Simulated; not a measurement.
# Compressing TiPd: a fit and a missing row

TiPd, Pm-3m, a = 3.155 Å. The structure is a COD entry; whether it is the stable form wasn't checked. The program: r2SCAN, PAW, 500 eV, Γ-centred 14×14×14 mesh on 2 atoms, Gaussian smearing 0.10 eV; no spin polarisation. Symmetry fixes shape and atoms, so the cell is only scaled; pressure is positive in compression.

| V (Å³/atom) | P (GPa) |
| --- | --- |
| 14.766 | ? |
| 15.237 | 5.36 |
| 15.708 | -0.01 |
| 16.180 | -4.57 |
| 16.651 | -8.44 |

Problem. Take V0 = 15.708 Å³/atom, count pressures from its P0 = -0.01 GPa, fit the third-order Birch–Murnaghan form to the other rows, and predict the missing pressure.

Solution. With the Eulerian strain f = ½[(V0/V)^(2/3) − 1] and y = (P − P0)/[3f(1 + 2f)^(5/2)], the form is the line y = B0 + 1.5 B0 (B0′ − 4) f. Rows (f, y): 0.01025, 166.0; -0.00977, 163.4; -0.01906, 162.5. Means f = -0.006193, y = 163.97; Σ(Δf)² = 0.0004487, ΣΔfΔy = 0.05433; the slope is their ratio. y = 164.7 + 121.1 f GPa, so B0 = 164.7 GPa and B0′ = 4 + 2 × (121.1)/(3 × 164.7) = 4.49. At V = 14.766, f = 0.02105, y = 167.25 and P = 11.70 GPa. The run gave 11.68 GPa, so the fit is 0.02 GPa too high, a small miss on the scale of the series. The form still works here, 33 % of the fitted range beyond its end.

Wall time of the runs with 2 atoms in the input, where recorded: r2SCAN single point (4 runs), 6.5 to 7.8 s each; r2SCAN cell relaxation, 37 s. They ran on one thread of Arm Neoverse V2. Each time covers all that its run computed. The hosts were shared, and the program was a development build.
